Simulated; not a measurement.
# CuPd: the effect of functional

Crystal: CuPd.

```
Pd Cu
1.0
     1.34549    0.77682    4.19064
    -1.34549    0.77682    4.19064
     0.00000   -1.55363    4.19064
Pd Cu
1 1
Direct
  0.50000 0.50000 0.50000
  0.00000 0.00000 0.00000
```

The cell comes from a database or a generator and needn't be the stable form of this composition.

The cell isn't the ideal one: volume scaled by 0.98.

Alike in all runs:

| Item | Value |
| --- | --- |
| Program | unnamed code |
| Task | single point |
| Potentials or basis | all-electron LAPW, scalar-relativistic |
| Cutoff | 291 eV (chosen from the basis error) |
| Basis error allowed | 0.001 eV/atom |
| k mesh | 11 × 11 × 11 |
| Occupations | fermi-dirac, width 0.05 eV |
| Spin | no spin polarisation |

```tsv
functional	pressure (GPa)
LDA	-6.6
PBEsol	?
r2SCAN	3.0
```

What does the run with functional PBEsol give?

Pressure -0.5 GPa.

Runs at the PBE level aren't shown here.

Wall times with 2 atoms in the input: LDA single point, 47 s; PBEsol single point, 55 s; r2SCAN single point, 55 s. They ran on one thread of Intel Xeon at 2.7 GHz. This isn't a like-for-like benchmark. The hosts were shared, and the program was a development build.
